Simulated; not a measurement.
Crystal: EuCd.

```
Eu Cd
1.0
     3.91685    0.00000    0.00000
     0.00000    3.91685    0.00000
     0.00000    0.00000    3.91685
Eu Cd
1 1
Direct
  0.50000 0.50000 0.50000
  0.00000 0.00000 0.00000
```

The cell comes from a database or a generator and needn't be the stable form of this composition.

Base run:

| Item | Value |
| --- | --- |
| Program | unnamed code |
| Functional | PBE |
| Potentials or basis | built-in PAW |
| Cutoff | 420 eV (not typed: the program's choice for these potentials) |
| k mesh | 6 × 6 × 6 |
| Occupations | fermi-dirac, width 0.05 eV |
| Spin | collinear spin, ferromagnetic start |
| Starting moments | [5.2, 0.0] μB |
| Fixed moment | 5.2 μB |

Its results: pressure 0.8 GPa; site moments Eu +6.25; Cd -0.34 μB.

Question: The run is repeated on the same cell with these changes: fixed moment from 5.2 μB to 14 μB; moments at the start from [5.2, 0.0] to [14.0, 0.0]. What comes out?

Answer: Pressure 13.2 GPa; site moments Eu +8.10; Cd +3.38 μB.

Caveats: the total moment is fixed, so each spin has its own Fermi level; the thresholds are loose for stress.

Of two timed runs behind this (PBE single point; inputs of 2 atoms), the shorter needed 3.1 s of wall time and the longer 5.8 s, on 2 threads of Arm Neoverse V2. The hosts were shared with other jobs. The program was a development build.
